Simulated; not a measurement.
## TiTeSe under changes of volume

One of the cells (26.010 Å³/atom); the others are scaled copies at fixed shape and fractional positions:

```
Te Se Ti
1.0
     3.68513    0.00000    0.00000
    -1.84256    3.19141    0.00000
     0.00000    0.00000    6.63475
Te Se Ti
1 1 1
Direct
  0.66667 0.33333 0.25167
  0.33333 0.66667 0.76962
  0.00000 0.00000 0.97872
```

The cell comes from a database or a generator and needn't be the stable form of this composition.

* Program: an electronic-structure code
* Functional: PBEsol
* Potentials or basis: built-in PAW
* Cutoff: 420 eV (not typed: the program's choice for these potentials)
* k mesh: 8 × 8 × 4
* Occupations: fermi-dirac, width 0.05 eV
* Spin: no spin polarisation

```tsv
volume (Å³/atom)	energy over the lowest point (meV/atom)	pressure (GPa)	largest force (eV/Å)
24.449	?	?	?
24.970	0.00	0.1	0.396
25.490	2.15	-1.4	0.186
26.010	8.71	-2.7	0.103
26.530	19.26	-3.8	0.283
27.050	33.38	-4.9	0.450
27.571	50.71	-5.8	0.605
```

**Question.** What does the run at 24.449 Å³/atom give?

**Answer.** Energy over the lowest point 2.78 meV/atom; pressure 1.7 GPa; largest force 0.621 eV/Å.

Worked out: A Birch-Murnaghan fit of order 3 (a polynomial in V^(-2/3)) to the other rows has its minimum at 25.00 Å³/atom with B0 = V·E''(V) = 73 GPa and B' = 4.3 at fixed shape and positions, which overstates the stiffness. It gives 2.82 meV/atom at 24.449 Å³/atom, against the run's 2.78, and -dE/dV = 1.7 GPa, against 1.7.

Energies are extrapolated to zero smearing.

Caveats: this functional lacks dispersion, which binds the layers, so the pressure and a relaxed spacing across them are unreliable; the PAW data sets come from PBE, with cores solved anew for the run's functional, which leaves a small shift of forces and pressure.

Run times: 7 timed runs behind this (PBEsol single point; inputs of 3 atoms) took 4 to 6.1 s of wall time each (median 5.1 s), on one thread of Intel Xeon at 2.3 GHz. Launch command: `dft run input.yaml --threads 1 --pin off --max-ram 3584MiB --backend cpu --events-out ev --progress --plain --runs-dir out`. The hosts were shared, so the times are rough. The program was a development build.
